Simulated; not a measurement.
**TaRu: relaxed-ion elastic tensor**

These are results of DFT r2SCAN, scalar-relativistic, plane waves, PAW, not measurements. Cutoff 500 eV, 14×14×14 k-points (Γ-centred), Fermi-Dirac smearing of 0.15 eV. No spin polarisation.

Relaxed structure:
```
Ta Ru
1.0
     3.15701    0.00000    0.00000
     0.00000    3.15701    0.00000
     0.00000    0.00000    3.15701
Ta Ru
1 1
Cartesian
  1.5785 1.5785 1.5785
  0.0000 0.0000 0.0000
```

In a metal, frequencies and elastic constants depend on the k mesh and the smearing, soft modes and shear constants most. Spin–orbit coupling is left out, which can shift energies with elements as heavy as these.

Question: Give the relaxed-ion elastic constants (GPa, Voigt order xx yy zz yz xz xy, on the axes of the cell above).

Answer:
C11 = 187.1, C12 = 304.9, C13 = 304.9, C22 = 187.1, C23 = 304.9, C33 = 187.1, C44 = 85.3, C55 = 85.3, C66 = 85.3 GPa; the others vanish.

Question: Is the crystal stable against homogeneous strain?

Answer: No: the tensor has an eigenvalue of -117.9 GPa, so some strain lowers the energy.

Time and hardware: a run of the r2SCAN elastic-constant calculation behind this (2 atoms in its input) took 8.6 min on one thread of Intel Xeon at 2.5 GHz (Skylake/Cascade Lake), with a peak memory of 0.69 GiB. The host was shared with other jobs. The program was a development build.
